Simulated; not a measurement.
# ¹¹B NMR of the central transition in BH3

Cell: an entry of the Crystallography Open Database (COD), its atoms then relaxed with PBE in this cell.

```cif
data_BH3
_symmetry_space_group_name_H-M 'P2_1/c'
_symmetry_Int_Tables_number 14
_cell_length_a 4.4043
_cell_length_b 6.5007
_cell_length_c 6.2445
_cell_angle_alpha 90.000
_cell_angle_beta 117.395
_cell_angle_gamma 90.000
loop_
_atom_site_label
_atom_site_type_symbol
_atom_site_symmetry_multiplicity
_atom_site_Wyckoff_symbol
_atom_site_fract_x
_atom_site_fract_y
_atom_site_fract_z
B B 4 e 0.6416 0.5410 0.6450
H5 H 4 e 0.5954 0.4902 0.8117
H9 H 4 e 0.3580 0.6239 0.4778
H13 H 4 e 0.8781 0.6475 0.6732
```

One atom of each set is listed.

Computed with an electronic-structure code: DFT, PBE, plane waves and PAW, scalar-relativistic, 420 eV cutoff, Γ-centred 7×5×5 k-points, Fermi–Dirac smearing 0.02 eV.

¹¹B has I = 3/2 and Q = 40.59 mb (Pyykkö 2018); at 9.4 T its Larmor frequency is ν₀ = 128.4 MHz. Only the quadrupole interaction is simulated: positions count from each site's isotropic chemical shift, and J coupling is left out, as are shift anisotropy and dipolar coupling, which fast spinning averages.

Question: Simulate the second-order pattern (fast magic-angle spinning, Gaussian broadening 0.2 kHz) of site B (4 H at 1.19–1.32 Å, 1 B at 1.74 Å).

Answer: The calculation gives C_Q = 2.80 MHz and η = 0.84, so ν_Q = 1.40 MHz and the centre of gravity lies at -14.7 ppm (-1.88 kHz).

offset (kHz), height and a bar:
```
   -4.487          0 
   -4.334          2 
   -4.182          7 ##
   -4.029         11 ###
   -3.876         18 #####
   -3.724         20 ######
   -3.571         21 ######
   -3.418         22 #######
   -3.265         23 #######
   -3.113         25 #######
   -2.960         26 ########
   -2.807         28 #########
   -2.655         31 #########
   -2.502         38 ###########
   -2.349         68 ####################
   -2.196        100 ##############################
   -2.044         97 #############################
   -1.891         95 #############################
   -1.738         82 #########################
   -1.586         65 ###################
   -1.433         55 #################
   -1.280         49 ###############
   -1.127         45 #############
   -0.975         41 ############
   -0.822         38 ###########
   -0.669         36 ###########
   -0.517         34 ##########
   -0.364         32 ##########
   -0.211         30 #########
   -0.058         20 ######
    0.094          4 #
    0.247          0
```

Timing: the run behind this (16 atoms in its input) took 37 s of wall time on one thread of Arm Neoverse V2. The command was `dft run input.yaml --threads 1 --pin off --max-ram 2560MiB --backend cpu --events-out ev --progress --plain --runs-dir out`. The host was shared with other jobs. The program was a development build.
